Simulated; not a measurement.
The system is MgSi.

```xyz
4
Lattice="5.3304 -1.4828 0.0000 5.3304 1.4828 0.0000 -1.6527 0.0000 4.4806" Properties=species:S:1:pos:R:3 pbc="T T T"
Si    3.4431    0.0000    0.7096
Si    5.5650    0.0000    3.7710
Mg    0.6088    0.0000    1.4071
Mg    8.3993    0.0000    3.0735
```

The cell comes from a database or a generator and needn't be the stable form of this composition.

- Program: an electronic-structure code
- Task: relaxation of cell and atoms
- Functional: PBE0
- Potentials or basis: built-in PAW
- Cutoff: 420 eV (not typed: the program's choice for these potentials)
- k mesh: 6 × 6 × 4
- Occupations: fermi-dirac, width 0.05 eV
- Spin: no spin polarisation

At the start: volume 17.71 Å³/atom.

Question: Where does the relaxation end?

Answer: It ends after 9 steps and the volume is 17.99 Å³/atom (+1.6 %); space group C2/m (No. 12, to 0.05 Å).

The path:
| step | energy change (eV) | largest force (eV/Å) | volume (Å³) |
| --- | --- | --- | --- |
| 1 | 0.0000 | 0.3512 | 70.83 |
| 2 | -0.1500 | 0.9889 | 69.68 |
| 3 | -0.2158 | 0.9250 | 69.30 |
| 4 | -0.3807 | 0.5485 | 71.06 |
| 5 | -0.4094 | 0.2231 | 71.86 |
| 6 | -0.4147 | 0.0218 | 72.02 |
| 7 | -0.4148 | 0.0197 | 71.71 |
| 8 | -0.4151 | 0.0090 | 71.97 |
| 9 | -0.4160 | 0.0090 | 71.97 |

Final structure:
```xyz
4
Lattice="5.1167 -1.6280 0.0744 5.1167 1.6280 0.0744 -1.5239 0.0000 4.2975" Properties=species:S:1:pos:R:3 pbc="T T T"
Si    3.2574    0.0000    0.6745
Si    5.4520    0.0000    3.7717
Mg    0.5769    0.0000    1.4163
Mg    8.1325    0.0000    3.0299
```

Caveat: the k mesh is coarse (spacing up to 0.37 Å⁻¹), so the values aren't converged, least of all with exact exchange; the plane-wave basis is chosen anew once the cell has moved, so the energies of steps on either side of that aren't comparable; the PAW data sets come from PBE, with cores solved anew for the run's functional, which leaves a small shift of forces and pressure.

Time and hardware: the PBE0 cell relaxation behind this (4 atoms in its input) took 3.5 min on one NVIDIA H100 GPU, with 2 threads of AMD EPYC 7R13 (Zen 3). The host was shared with other jobs. The program was a development build.
